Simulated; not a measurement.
ZrO2:

```
Zr O
1.0
    -2.00760    2.00760    5.34589
     2.00760   -2.00760    5.34589
     2.00760    2.00760   -5.34589
Zr O
2 4
Cartesian
  0.0000 2.0076 2.6729
  0.0000 0.0000 0.0000
  0.0000 2.0076 0.5174
  0.0000 2.0076 4.8285
  0.0000 0.0000 2.1555
  0.0000 0.0000 8.5362
```

Measurements of this composition are mostly on another form, of space group No. 14.

```yaml
Program: an electronic-structure code
Task: single point
Functional: PBE
Potentials_or_basis: all-electron LAPW, scalar-relativistic
Cutoff: 354 eV (chosen from the basis error)
Basis_error_allowed: 0.001 eV/atom
k_mesh: 9 × 9 × 9
Occupations: fermi-dirac, width 0.05 eV
Spin: no spin polarisation
```

On this cell: pressure 2.5 GPa; largest force 0.017 eV/Å; band gap on the k mesh 3.94 eV, indirect (least direct gap 4.15 eV).

The same run follows on a disturbed copy (atoms moved at random, drawn with an rms of 0.05 Å):

```
Zr O
1.0
    -2.00760    2.00760    5.34589
     2.00760   -2.00760    5.34589
     2.00760    2.00760   -5.34589
Zr O
2 4
Direct
  0.74483 0.24183 0.48461
  0.99964 0.98820 0.98500
  0.55669 0.06077 0.51832
  0.95304 0.45407 0.50770
  0.20559 0.20741 0.01130
  0.78272 0.80051 0.99362
```

Q: What changes?

A: The energy moves by +14.1 meV/atom; pressure 3.2 GPa; largest force 0.843 eV/Å; band gap on the k mesh 4.00 eV, indirect (least direct gap 4.21 eV).

Forces in eV/Å, atoms in the order of the input:
```
Zr   0.646  0.397 -0.329
Zr   0.772  0.252 -0.227
O   -0.188 -0.389 -0.254
O   -0.480  0.055  0.291
O   -0.162 -0.428  0.032
O   -0.587  0.113  0.487
```

Stress tensor (GPa, compression positive):
```
 3.80 -0.07  0.29
-0.07  2.75  0.53
 0.29  0.53  3.01
```

Caveats: an odd mesh through Γ misses points on the zone boundary, where band edges often lie.

Of two timed runs behind this (PBE single point; inputs of 6 atoms), the shorter took 53 s of wall time and the longer 8.4 min, on 4 threads of AMD EPYC 7R43 (Zen 3). Launch command: `dft run input.yaml --threads 4 --pin off --max-ram 12288MiB --backend cpu --events-out ev --progress --plain --runs-dir out`. The hosts were shared, and the program was a development build.
